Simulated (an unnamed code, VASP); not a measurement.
This is a calculation of CdO (Monteponite) for the unnamed code.

input.yaml

```yaml
crystal:
  lattice:
    - [0.0, 2.3495, 2.3495]
    - [2.3495, 0.0, 2.3495]
    - [2.3495, 2.3495, 0.0]
  atoms:
    - { symbol: Cd, position: [0.0, 0.0, 0.0] }
    - { symbol: O, position: [0.5, 0.5, 0.5] }
hamiltonian:
  xc: pbe
  pseudopotentials: { kind: paw }
kpoints:
  mp_grid: { grid: [10, 10, 10] }
scf:
  occupations: { method: gaussian, width: 0.02 }
output:
  forces: true
  stress: true
  eigenvalues: true
```

Potentials or basis: unnamed-code PAW.

Launch:

```console
$ dft run input.yaml --threads 2 --pin off --max-ram 5632MiB --backend cpu --events-out ev --progress --plain --runs-dir out
```

Set up the same calculation for VASP 6.6.1. Potentials there: VASP PAW PBE potentials, release 64 (Cd, O).

As run (the cutoff follows the program's own potentials):

File INCAR:

```
ALGO = Normal ; EDIFF = 1E-7
ENCUT = 520 ; GGA = PE
ISIF = 2 ; ISMEAR = 0
LASPH = T ; LCHARG = F
LREAL = F ; LWAVE = F
NBANDS = 16 ; NELM = 60
PREC = Accurate ; SIGMA = 0.02
```

The input KPOINTS:

```
k-points
0
Gamma
  10 10 10
```

File POSCAR:

```
CdO
1.0
    0.0000000000      2.3495000000      2.3495000000
    2.3495000000      0.0000000000      2.3495000000
    2.3495000000      2.3495000000      0.0000000000
Cd O
1 1
Direct
    0.0000000000      0.0000000000      0.0000000000
    0.5000000000      0.5000000000      0.5000000000
```

Potentials or basis: VASP PAW PBE potentials, release 64 (Cd, O).

Launch:

```bash
$ cat potpaw_PBE.64/Cd/POTCAR potpaw_PBE.64/O/POTCAR > POTCAR
$ mpirun -np 1 vasp_std > vasp.out
```

Both were run:

|  | VASP | unnamed code | unnamed code less VASP |
| --- | --- | --- | --- |
| gap on the k mesh at the Fermi level (eV) | none | none | - |
| pressure (GPa) | 7.6 | 6.1 | -1.51 |

A gap of «none» marks a metal or a gap that the smearing closes. The two sets of potentials don't hold the same shells in valence.

Caveats: this crystal is a semiconductor, whose small gap the functional closes, so the metal is an error of the method; the pressure holds a Pulay correction of +0.5 GPa for the finite cutoff (unnamed code).

Time and hardware:

|  | unnamed code | VASP |
| --- | --- | --- |
| wall time | 0.75 s | not given |
| run on | 2 threads | 1 core |
| processor | Arm Neoverse V1 | AMD EPYC 7R43 (Zen 3) |
| launch command | `dft run input.yaml --threads 2 --pin off --max-ram 5632MiB --backend cpu --events-out ev --progress --plain --runs-dir out` | `mpirun -np 1 vasp_std > vasp.out` |

Each run was timed once on a shared host, so it is rough. A time includes anything else that the run computed. The unnamed code was a development build. These times show the scale of the cost.
